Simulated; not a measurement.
## In3Se: moving Se off its site

In3Se, Pm-3m, a = 4.701 Å. The structure is a Materials Project entry; whether it is the stable form wasn't checked. The program: PBE+D3(BJ), PAW, 420 eV, Γ-centred 10×10×10 mesh on 4 atoms, Gaussian smearing 0.15 eV; no spin polarisation.

```
In Se
1.0
     4.70090    0.00000    0.00000
     0.00000    4.70090    0.00000
     0.00000    0.00000    4.70090
In Se
3 1
Direct
  0.00000 0.50000 0.50000
  0.50000 0.00000 0.50000
  0.50000 0.50000 0.00000
  0.00000 0.00000 0.00000
```

Atom 4 (Se) moves by x along the unit vector (0.707, -0.707, 0.000), with its periodic images; all else is held. y is the free energy of the cell over the start, F the force along the path summed over the moved atoms. Symmetry makes y even in x.

| x (Å) | y (meV) | F (eV/Å) |
| --- | --- | --- |
| -0.5000 | ? | ? |
| -0.2500 | 9.2 | 0.09 |
| 0.0000 | 0.0 | 0.00 |
| 0.1250 | 2.0 | -0.03 |
| 0.3125 | 16.1 | -0.13 |
| 0.3750 | 26.4 | -0.20 |
| 0.4375 | 41.5 | -0.29 |

**Question.** Fit y = c2 x² + c4 x⁴ to the energies of the other rows, give the force constant, and predict energy and force of the missing row.

**Answer.** Least squares on the rows shown. y = 111.5 x² + 548.7 x⁴. The force constant is 2 c2 = 0.223 eV/Å² (for all images moving together, not for a lone atom). The force −dy/dx at the missing row is 0.39 eV/Å (computed 0.41). With a term in x⁶ added, the coefficient of x² becomes 119.3, 7 % more, which shows how far this figure hangs on the form. At x = -0.5000 the fit asked for gives 62.2 meV. The run gave 63.0 meV, so the fit is 0.8 meV too low, 1.3 % of the span of the series, against an rms of 0.09 meV on the fitted rows. The row lies outside the fitted range. With a term in x⁶ added, a fit to the same known rows predicts 63.4 meV, a smaller miss on the other side.

Spin polarisation was left out, and a magnetic state may lie lower.

Time and hardware: 7 of the runs behind this (PBE+D3(BJ) single point; inputs of 4 atoms) took 8.3 to 63 s of wall time each (median 47 s), on one thread of Arm Neoverse V2. Launch command: `dft run input.yaml --threads 1 --pin off --max-ram 2560MiB --backend cpu --events-out ev --progress --plain --runs-dir out`. The hosts were shared, and the program was a development build.
